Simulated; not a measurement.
Geometry optimisation: input, command and trajectory.

```yaml
crystal:
  lattice:
    - [3.2587488956, 0.0, 0.0]
    - [0.0, 3.9398341505, 0.0]
    - [0.0, 0.0, 8.0854398227]
  atoms:
    - { symbol: Cr, position: [0.0, 0.0, 0.1066081542], spin: 2.77 }
    - { symbol: Cr, position: [0.5, 0.5, 0.8933918458], spin: 2.77 }
    - { symbol: Cl, position: [0.0, 0.5, 0.680558511] }
    - { symbol: Cl, position: [0.5, 0.0, 0.319441489] }
    - { symbol: O, position: [0.5, 0.0, 0.948611813] }
    - { symbol: O, position: [0.0, 0.5, 0.051388187] }
basis:
  ecutwfc: 420
kpoints:
  mp_grid: { grid: [8, 8, 4] }
hamiltonian:
  xc: pbe
  dispersion: d3bj
  hubbard: { sites: [{ species: Cr, l: d, u_eff: 3.7 }] }
scf:
  occupations: { method: gaussian, width: 0.02 }
output:
  forces: true
  stress: true
  eigenvalues: true
  populations: true
magnetization:
  spin_polarized: true
relax:
  adjacent_minimum: "off"
  f_tol: 0.01
  max_steps: 30
  cell: { stress_tol: 0.1, fix: [volume] }
```

```bash
dft run input.yaml --threads 2 --pin off --max-ram 5120MiB --backend cpu --events-out ev --progress --plain --runs-dir out
```

Method: DFT PBE+U+D3(BJ), scalar-relativistic, plane waves, PAW.

The volume is held at 1.06 times that of the relaxed cell.

Of 6 frames 5 are shown, positions in Å and forces in eV/Å; the SCF threshold varies from step to step. Steps run on the plane waves of an earlier cell, with a Pulay correction in the pressure. The basis is chosen afresh for the last frame, the zero of the energies, and at times for earlier ones too; energy and pressure step there, also at an unchanged geometry.

```xyz
6
Lattice="3.2587 0.0000 0.0000 0.0000 3.9398 0.0000 0.0000 0.0000 8.0854" Properties=species:S:1:pos:R:3:forces:R:3 pbc="T T T" step=1 free_energy_over_end_meV_per_atom=4.03 pressure_GPa=-3.40
Cr    0.0000    0.0000    0.8620    0.0000    0.0000   -0.0914
Cr    1.6294    1.9699    7.2235    0.0000    0.0000    0.0914
Cl    0.0000    1.9699    5.5026    0.0000    0.0000    0.2569
Cl    1.6294    0.0000    2.5828    0.0000    0.0000   -0.2569
O     1.6294    0.0000    7.6699    0.0000    0.0000    0.1472
O     0.0000    1.9699    0.4155    0.0000    0.0000   -0.1472
6
Lattice="3.2455 0.0000 0.0000 0.0000 3.9214 0.0000 0.0000 0.0000 8.1565" Properties=species:S:1:pos:R:3:forces:R:3 pbc="T T T" step=2 free_energy_over_end_meV_per_atom=0.65 pressure_GPa=-1.77
Cr    0.0000    0.0000    0.8541    0.0000    0.0000   -0.0548
Cr    1.6228    1.9607    7.3023    0.0000    0.0000    0.0548
Cl    0.0000    1.9607    5.5976    0.0000    0.0000    0.0358
Cl    1.6228    0.0000    2.5588    0.0000    0.0000   -0.0358
O     1.6228    0.0000    7.7439    0.0000    0.0000    0.0493
O     0.0000    1.9607    0.4125    0.0000    0.0000   -0.0493
6
Lattice="3.2288 0.0000 0.0000 0.0000 3.9067 0.0000 0.0000 0.0000 8.2296" Properties=species:S:1:pos:R:3:forces:R:3 pbc="T T T" step=3 free_energy_over_end_meV_per_atom=0.12 pressure_GPa=-0.90
Cr    0.0000    0.0000    0.8544    0.0000    0.0000   -0.0090
Cr    1.6144    1.9534    7.3751    0.0000    0.0000    0.0090
Cl    0.0000    1.9534    5.6689    0.0000    0.0000   -0.0084
Cl    1.6144    0.0000    2.5606    0.0000    0.0000    0.0084
O     1.6144    0.0000    7.8183    0.0000    0.0000    0.0050
O     0.0000    1.9534    0.4112    0.0000    0.0000   -0.0050
6
Lattice="3.2288 0.0000 0.0000 0.0000 3.9067 0.0000 0.0000 0.0000 8.2296" Properties=species:S:1:pos:R:3:forces:R:3 pbc="T T T" step=4 free_energy_over_end_meV_per_atom=0.01 pressure_GPa=-0.89
Cr    0.0000    0.0000    0.8544    0.0000    0.0000   -0.0092
Cr    1.6144    1.9534    7.3751    0.0000    0.0000    0.0092
Cl    0.0000    1.9534    5.6689    0.0000    0.0000   -0.0084
Cl    1.6144    0.0000    2.5606    0.0000    0.0000    0.0084
O     1.6144    0.0000    7.8183    0.0000    0.0000    0.0050
O     0.0000    1.9534    0.4112    0.0000    0.0000   -0.0050
6
Lattice="3.2289 0.0000 0.0000 0.0000 3.9045 0.0000 0.0000 0.0000 8.2340" Properties=species:S:1:pos:R:3:forces:R:3 pbc="T T T" step=6 free_energy_over_end_meV_per_atom=0.00 pressure_GPa=-0.86
Cr    0.0000    0.0000    0.8547    0.0000    0.0000    0.0012
Cr    1.6144    1.9523    7.3793    0.0000    0.0000   -0.0012
Cl    0.0000    1.9523    5.6723    0.0000    0.0000   -0.0003
Cl    1.6144    0.0000    2.5618    0.0000    0.0000    0.0003
O     1.6144    0.0000    7.8236    0.0000    0.0000   -0.0007
O     0.0000    1.9523    0.4105    0.0000    0.0000    0.0007
```

Time: 2.5 min on 2 threads of Arm Neoverse V2 (shared host), peak memory 0.94 GiB.

The state reached may not be the lowest one. Moments started parallel, and an antiferromagnetic order may lie lower. An atom lies near a switch of its D3 coefficient C6 between reference coordination numbers, so the dispersion energy changes steeply there and can make or shift the minimum.